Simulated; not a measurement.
# NiS: an SCF session

The task is one self-consistent run of NiS. The cell (6 atoms) is NiS in the coordinates of a database entry, unrelaxed (space group R3m). Source: COD entry 1011038; the sample's temperature and pressure aren't taken into account.

Method: DFT PBE, PAW, plane waves, scalar-relativistic.

1 further run of the same task is left out (it didn't finish).

### 1 The system as given

The structure is trigonal, space group R3m (No. 160). Conventional cell: a = 9.597 Å, b = 9.597 Å, c = 3.158 Å, α = 90.00°, β = 90.00°, γ = 120.00°. Ni (site symmetry m) is surrounded by 5 S at 2.28 to 2.31 Å. S (site symmetry m) has 5 Ni at 2.28 to 2.31 Å and 2 S at 2.59 Å as nearest neighbours.

Coordinates:

```
CELL_PARAMETERS angstrom
4.79858 2.77046 1.05254
-4.79858 2.77046 1.05254
0.00000 -5.54092 1.05254
ATOMIC_POSITIONS crystal
Ni 0.00000 0.67000 0.00000
Ni 0.67000 0.00000 0.00000
Ni 0.00000 0.00000 0.67000
S 0.57000 0.30000 0.30000
S 0.30000 0.30000 0.57000
S 0.30000 0.57000 0.30000
```

Atoms are counted from 1 in the order of input.yaml (S6 and so on).

The search for lower states is off throughout, and inputs that name a mixer don't switch to direct minimisation unless they say so. Spin polarisation is off.

### 2 Running it

Contents of input.yaml:

```yaml
crystal:
  lattice:
    - [4.79857516, 2.77045866, 1.05254195]
    - [-4.79857516, 2.77045866, 1.05254195]
    - [0.0, -5.54091733, 1.05254195]
  atoms:
    - { symbol: Ni, position: [0.0, 0.67, 0.0] }
    - { symbol: Ni, position: [0.67, 0.0, 0.0] }
    - { symbol: Ni, position: [0.0, 0.0, 0.67] }
    - { symbol: S, position: [0.57, 0.3, 0.3] }
    - { symbol: S, position: [0.3, 0.3, 0.57] }
    - { symbol: S, position: [0.3, 0.57, 0.3] }
hamiltonian:
  xc: pbe
  pseudopotentials: { kind: paw }
basis:
  ecutwfc: 420
kpoints:
  mp_grid: { grid: [6, 6, 6] }
scf:
  occupations: { method: fermi_dirac, width: 0.1 }
  lower_state_search: "off"
  mixing: { beta: -0.3 }
output:
  forces: true
  stress: true
```

Run with:

```bash
$ dft run input.yaml --threads 2 --pin off --max-ram 5120MiB --backend cpu --events-out ev --progress --plain --runs-dir out
```

The log of the run:

```text
Error: invalid value for `scf.mixing.beta`: must be finite and in (0, 1]; got -0.3
```

Run time: 0.02 s. Hardware: 2 threads of Arm Neoverse V1, shared host; peak memory 0.031 GiB.

### 3 Reading the log

The input was refused before the first iteration. Its message: invalid value for `scf.mixing.beta`: must be finite and in (0, 1]; got -0.3 The fault: negative β.

The cure: take the faulty line out, which gives the default settings.

### 4 Back to the default settings

Changes to input.yaml since step 2:

```diff
@@ -22,3 +22,2 @@
   lower_state_search: "off"
-  mixing: { beta: -0.3 }
 output:
```

Run with:

```bash
$ dft run input.yaml --threads 2 --pin off --max-ram 5120MiB --backend cpu --events-out ev --progress --plain --runs-dir out
```

Its history (converged in 8 iterations):

```json
{"iteration": "1", "Harris–Foulkes energy + 20225 (eV)": "0.2486", "density residual (eV)": "1.48e-01"}
{"iteration": "2", "Harris–Foulkes energy + 20225 (eV)": "0.2657", "density residual (eV)": "2.78e-02"}
{"iteration": "3", "Harris–Foulkes energy + 20225 (eV)": "0.2701", "density residual (eV)": "3.22e-03"}
{"iteration": "4", "Harris–Foulkes energy + 20225 (eV)": "0.2705", "density residual (eV)": "1.73e-04"}
{"iteration": "5", "Harris–Foulkes energy + 20225 (eV)": "0.2705", "density residual (eV)": "2.22e-05"}
{"iteration": "6", "Harris–Foulkes energy + 20225 (eV)": "0.2705", "density residual (eV)": "2.95e-06"}
{"iteration": "7", "Harris–Foulkes energy + 20225 (eV)": "0.2705", "density residual (eV)": "3.63e-07"}
{"iteration": "8", "Harris–Foulkes energy + 20225 (eV)": "0.2705", "density residual (eV)": "4.89e-08"}
```

Run time: 6.3 s. Hardware: 2 threads of Arm Neoverse V1, shared host; peak memory 0.38 GiB.

This works: 8 iterations, with no gap on the k-mesh.

### 5 What came out

```
                    quantity                      value
                   first try              input refused
step 4: the default settings  converged in 8 iterations
     state reached in step 4       no gap on the k-mesh
         largest force there                 3.165 eV/Å
```

What this shows: With the default settings the same cell converges in 8 iterations. Forces or pressure are large in this cell, so the entry is far from the computed equilibrium and may be faulty or of a sample under other conditions.
